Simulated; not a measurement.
**Step by step: AgO, relaxation of cell and atoms**

Computed with DFT, PBE, all-electron LAPW, scalar-relativistic.

Command: `dft run input.yaml --threads 1 --pin off --max-ram 2048MiB --backend cpu --events-out ev --progress --plain --runs-dir out` The run took 50 s on 1 thread of Arm Neoverse V1 (shared host).

```yaml
crystal:
  lattice:
    - [0.0, 2.4705732478, 2.4705732478]
    - [2.4705732478, 0.0, 2.4705732478]
    - [2.4705732478, 2.4705732478, 0.0]
  atoms:
    - { symbol: Ag, position: [0.0, 0.0, 0.0] }
    - { symbol: O, position: [0.25, 0.25, 0.25] }
kpoints:
  mp_grid: { grid: [9, 9, 9] }
scf:
  occupations: { method: fermi_dirac, width: 0.02 }
hamiltonian:
  xc: pbe
  pseudopotentials: { kind: all_electron, lapw: { basis_error: 0.001 } }
output:
  forces: true
  stress: true
relax:
  f_tol: 0.005
  max_steps: 80
  cell: {}
```

The cell comes from COD entry 7109246, which wasn't checked; take it as a given geometry. The listed cell was then made from it by scaling, straining or moving an atom.

Each frame lists the cell vectors (Å), then Cartesian positions (Å); symmetry keeps all forces zero. Free energies count from the first step, -146701.7346 eV.

The walk took 5 evaluations in all; steps that aren't listed are left out.

Step 1: E = 0.0 meV, P = 6.67 GPa

```
cell 0.0000 2.4706 2.4706 2.4706 0.0000 2.4706 2.4706 2.4706 0.0000
Ag    0.0000    0.0000    0.0000
O     1.2353    1.2353    1.2353
```

Step 2: E = -36.0 meV, P = 1.51 GPa

```
cell 0.0000 2.5096 2.5096 2.5096 0.0000 2.5096 2.5096 2.5096 0.0000
Ag    0.0000    0.0000    0.0000
O     1.2548    1.2548    1.2548
```

**Question.** How does the relaxation end?

**Answer.** It converges, with a = 5.046 Å, b = 5.046 Å, c = 5.046 Å, α = 90.00°, β = 90.00°, γ = 90.00° (conventional cell, space group F-43m). The last solve (on a basis chosen afresh for the final cell, so its energy is not quite comparable) gives E = -38.4 meV, P = 0.00 GPa:
```
cell 0.0000 2.5231 2.5231 2.5231 0.0000 2.5231 2.5231 2.5231 0.0000
Ag    0.0000    0.0000    0.0000
O     1.2615    1.2615    1.2615
```
